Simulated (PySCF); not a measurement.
**gamma-butyrolactone (C₄H₆O₂): geometry, NMR shifts, spin-spin couplings, electronic excitations and core binding energies**

What NMR shifts, spin-spin couplings, electronic excitations and core binding energies should gamma-butyrolactone (C₄H₆O₂) (`O=C1CCCO1`) show?

Computed with PySCF 2.14.0, with density-fitted response routines of our own, on a single molecule in the gas phase. Atoms are numbered from 0 throughout.

## 1. The molecule as given

12 atoms, charge 0, multiplicity 1; geometry from: MMFF94s.

Bonds of the start (Å): O0–C1 1.22, C1–C2 1.50, C2–C3 1.51, C3–C4 1.51, C4–O5 1.43, O5–C1 1.37, C2–H6 1.09, C2–H7 1.09, C3–H8 1.10, C3–H9 1.09, C4–H10 1.10, C4–H11 1.09.

## 2. Optimising the geometry at PBE0-D3(BJ)/def2-SVP

Job settings and geometry (Å):

```
{"job": {"xc": "PBE0", "basis": "def2-SVP", "d3": "d3bj", "grid": 1, "kind": "geom"}, "charge": 0, "multiplicity": 1}
O      2.390246    -1.059591    -0.249996
C      1.233997    -0.677271    -0.181160
C      0.797491     0.741710     0.024842
C     -0.639580     0.566862     0.446129
C     -1.039124    -0.691756    -0.278369
O      0.144098    -1.488500    -0.322499
H      0.881389     1.282468    -0.922092
H      1.388804     1.228680     0.803428
H     -0.686373     0.401738     1.529592
H     -1.274713     1.423588     0.206424
H     -1.366336    -0.494512    -1.304797
H     -1.829898    -1.233416     0.248497
```

**Question.** This job is followed by: GIAO PBE0/pcSseg-1 NMR shielding, non-relativistic, gas phase; B3LYP/pcJ-1 indirect spin-spin coupling, non-relativistic, gas phase; TDDFT wB97X-D/def2-SVPD, vertical, gas phase, core orbitals frozen in the response; GIAO KT2/pcSseg-2 NMR shielding, non-relativistic, gas phase; delta-SCF UKS SCAN, pcX-2 on the ionised atom, pcseg-1 elsewhere, spin-free X2C. What will the session give for the following? point group; rotational constants (main isotopes); 13C shifts against TMS (PBE0/pcSseg-1); 1H shifts against TMS (PBE0/pcSseg-1, means over atoms taken as alike); 17O shifts against H2O (PBE0/pcSseg-1); largest coupling of the table (B3LYP/pcJ-1); lowest singlet (wB97X-D/def2-SVPD); brightest single state of those computed; lowest triplet; vertical ionisation energy (ΔSCF); C1s binding energies, SCAN/pcX-2; O1s binding energies, SCAN/pcX-2; range of the shift of O0.

As calculated:

```
                                                              quantity                                          value
                                                           point group                                             C1
                                  rotational constants (main isotopes)                           7.36, 3.62, 2.59 GHz
                                13C shifts against TMS (PBE0/pcSseg-1)                    176.5, 67.4, 29.0, 25.6 ppm
1H shifts against TMS (PBE0/pcSseg-1, means over atoms taken as alike)                           4.05, 2.07, 1.86 ppm
                                17O shifts against H2O (PBE0/pcSseg-1)                               431.9, 223.0 ppm
                           largest coupling of the table (B3LYP/pcJ-1)                       1J(C,H) C4–H10, 154.9 Hz
                                    lowest singlet (wB97X-D/def2-SVPD)                    5.85 eV (212 nm), f = 0.000
                              brightest single state of those computed                    state 3, 8.09 eV, f = 0.153
                                                        lowest triplet                                        5.37 eV
                                     vertical ionisation energy (ΔSCF)                                       10.34 eV
                                      C1s binding energies, SCAN/pcX-2  C1 294.58, C4 292.83, C3 291.54, C2 291.51 eV
                                      O1s binding energies, SCAN/pcX-2                        O5 539.34, O0 537.65 eV
                                              range of the shift of O0                             386.4 to 431.9 ppm
```

What this shows: The optimisation took 7 steps and gained 0.102 eV; among the close pairs (by a distance rule), O0–C1 changed most, from 1.220 to 1.193 Å. No frequency check was run at this level, so the end point may be a saddle. H10, H11 (mean) (hydrogen on an sp3 CH2 bonded to O) lies farthest downfield among hydrogen, at 4.05 ppm; its carbon carries O, which withdraws density. At PBE0/pcSseg-1: The widest tensor belongs to O0: span 712 ppm, with a paramagnetic part of -495 ppm. Of the pairs tabulated at B3LYP/pcJ-1, C4–H10 (mean over like pairs) couples most strongly (154.9 Hz; Fermi contact 154.0 Hz). Couplings across rotatable bonds belong to this one conformer; where others are populated, the observed values are averages. The first singlet state (HOMO→LUMO 0.68, HOMO→LUMO+1 0.27) lies at 5.85 eV and is dark; of the 10 states computed, the strongest absorption comes from state 3 at 8.09 eV. The lowest triplet lies 0.48 eV below the lowest singlet (triplets in Tamm-Dancoff, singlets in full TDDFT). ΔSCF puts the ionisation energy at 10.34 eV, 0.46 eV above −ε(HOMO). The dipole moment, 4.81 D, compares with 3.82 D measured (one conformer here). Across the 2 runs the shift of O0 moves most, between 386.4 (KT2/pcSseg-2) and 431.9 ppm (PBE0/pcSseg-1).

**Sources of the measured values.**

From Muller, Mokrushina, Arlt, J. Chem. Eng. Data 57 (2012) 1231, supporting information: dipole moment (phase not stated) 3.82 D.

Cost: 6 timed runs behind this (inputs of 12 atoms) took 17 s to 1.9 min of wall time each (median 57 s), on one thread (processor not recorded). For example: PBE0/pcSseg-1 NMR shielding, 17 s; B3LYP/pcJ-1 indirect spin-spin coupling, 35 s; PBE0-D3(BJ)/def2-SVP geometry optimisation, 67 s; KT2/pcSseg-2 NMR shielding, 79 s; TDDFT wB97X-D/def2-SVPD, 1.9 min. This isn't a like-for-like benchmark.
